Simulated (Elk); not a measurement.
MgTe in Elk: tuning threads

Input of the first run (threads 56); the others differ in this setting and in those tied to it:

The input elk.in:

```
tasks
  0

xctype
  20

rgkmax
  8.0

gmaxvr
  14.0

lmaxapw
  9

lmaxo
  8

nrmtscf
  1.5

nempty
  8

epspot
  1e-06

epsengy
  1e-05

maxscl
  120

stype
  3

swidth
  0.001837466

tforce
  .true.

sppath
  './'

avec
  0.00000000000 6.10759261228 6.10759261228
  6.10759261228 0.00000000000 6.10759261228
  6.10759261228 6.10759261228 0.00000000000

atoms
  2
  'Te.in'
  1
  0.2500000000 0.2500000000 0.2500000000   0.000 0.000 0.000
  'Mg.in'
  1
  0.0000000000 0.0000000000 0.0000000000   0.000 0.000 0.000

ngridk
  7 7 7
```

File Te.in:

```
 'Te'                                       : spsymb
 'tellurium'                                : spname
  -52.0000                                  : spzn
   232600.5708                              : spmass
  0.277350E-06    2.6000    40.9670    600    : rminsp, rmt, rmaxsp, nrmt
  17                                        : nstsp
   1   0   1   2.00000  T                   : nsp, lsp, ksp, occsp, spcore
   2   0   1   2.00000  T
   2   1   1   2.00000  T
   2   1   2   4.00000  T
   3   0   1   2.00000  T
   3   1   1   2.00000  T
   3   1   2   4.00000  T
   3   2   2   4.00000  T
   3   2   3   6.00000  T
   4   0   1   2.00000  T
   4   1   1   2.00000  T
   4   1   2   4.00000  T
   4   2   2   4.00000  F
   4   2   3   6.00000  F
   5   0   1   2.00000  F
   5   1   1   2.00000  F
   5   1   2   2.00000  F
   1                                        : apword
    0.1500   0  F                           : apwe0, apwdm, apwve
   0                                        : nlx
   5                                        : nlorb
   0   2                                    : lorbl, lorbord
    0.1500   0  F                           : lorbe0, lorbdm, lorbve
    0.1500   1  F
   1   2                                    : lorbl, lorbord
    0.1500   0  F                           : lorbe0, lorbdm, lorbve
    0.1500   1  F
   2   2                                    : lorbl, lorbord
    0.1500   0  F                           : lorbe0, lorbdm, lorbve
    0.1500   1  F
   2   2                                    : lorbl, lorbord
    0.1500   0  F                           : lorbe0, lorbdm, lorbve
   -1.5022   0  T
   0   2                                    : lorbl, lorbord
    0.1500   0  F                           : lorbe0, lorbdm, lorbve
   -0.5594   0  T
```

Contents of Mg.in:

```
 'Mg'                                       : spsymb
 'magnesium'                                : spname
  -12.0000                                  : spzn
   44305.30466                              : spmass
  0.577350E-06    2.2000    43.7580    400    : rminsp, rmt, rmaxsp, nrmt
   5                                        : nstsp
   1   0   1   2.00000  T                   : nsp, lsp, ksp, occsp, spcore
   2   0   1   2.00000  F
   2   1   1   2.00000  F
   2   1   2   4.00000  F
   3   0   1   2.00000  F
   1                                        : apword
    0.1500   0  F                           : apwe0, apwdm, apwve
   0                                        : nlx
  5    : nlorb
   0   2                                    : lorbl, lorbord
    0.1500   0  F                           : lorbe0, lorbdm, lorbve
    0.1500   1  F
   1   2                                    : lorbl, lorbord
    0.1500   0  F                           : lorbe0, lorbdm, lorbve
    0.1500   1  F
   0   2                                    : lorbl, lorbord
    0.1500   0  F                           : lorbe0, lorbdm, lorbve
   -2.9139   0  T
   1   2                                    : lorbl, lorbord
    0.1500   0  F                           : lorbe0, lorbdm, lorbve
   -1.7134   0  T
   2   2
    0.3000   0  F
    0.3000   1  F
```

Potentials or basis: APW+lo.

Run with:

```bash
$ OMP_NUM_THREADS=56 elk
```

The cell comes from a database or a generator and needn't be the stable form of this composition.

Hardware: Arm Neoverse N1.

| threads | energy less the last converged row (meV/atom) | SCF cycles | wall time (s) | peak memory (GiB) |
| --- | --- | --- | --- | --- |
| 56 | 0.00 | 17 | 7.3 | 0.56 |
| 32 | 0.00 | 17 | 7.2 | 0.56 |
| 16 | 0.00 | 17 | 8.6 | 0.27 |
| 8 | 0.00 | 17 | 12 | 0.18 |
| 4 | 0.00 | 17 | 21 | 0.14 |
| 2 | 0.00 | 17 | 36 | 0.11 |
| 1 | 0.00 | 17 | 68 | 0.1 |

Fastest here: 32 (7.2 s), level within noise with 56, 16; slowest of those that converged: 1 (68 s). These are single runs, one after another on one machine, so differences under about a fifth mean little.

Caveat: some core charge leaks from the spheres.
